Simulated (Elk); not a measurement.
## Deforming RbCl

```
Rb Cl
1.0
     0.00000    3.30871    3.30871
     3.30871    0.00000    3.30871
     3.30871    3.30871    0.00000
Rb Cl
1 1
Direct
  0.00000 0.00000 0.00000
  0.50000 0.50000 0.50000
```

Atoms are numbered in the order listed.

The cell is the one relaxed in the Materials Project (mp-23295), not relaxed further here; entries there can be hypothetical.

The calculation used Elk 11.2.3 with local patches, DFT, PBE, all-electron APW+lo, Dirac cores, scalar-relativistic bands.

Numerical set-up: a Γ-centred 6×6×6 k mesh, Fermi–Dirac smearing of 0.0136 eV, R·Kmax = 8 on the mean sphere radius, lmax = 10, no spin polarisation; local orbitals for empty d or f shells were added to the species files; no run of a second program bears this one out, and levels, gaps and moments can depend on Elk's basis and start.

Semilocal functionals give too small gaps.

x, y and z are the Cartesian axes of the cell as listed; fractional coordinates follow a strain, and an engineering shear is twice the off-diagonal strain component.

Vzz stands for the principal value of largest size of the field-gradient tensor, whatever its axis.

Spin–orbit coupling is left out, which moves gradients at and beside heavy atoms by some per cent and at worst by a factor of two.

With atom 2 (Cl) moved by (0.0404, 0.0404, 0.0404) Å: Vzz in 10²¹ V/m²: Rb1 0 → 0.04 (η = 0.00), Cl2 0 → 0.00 (η = 0.00); gap on the k mesh 4.97 → 4.98 eV.

Cost: of two timed runs behind this (inputs of 2 atoms), the shorter took 77 s of wall time and the longer 2.2 min, on one thread of Arm Neoverse N1 or Arm Neoverse V1. Launch command: `OMP_NUM_THREADS=1 elk`. The hosts were shared, so the times are rough.
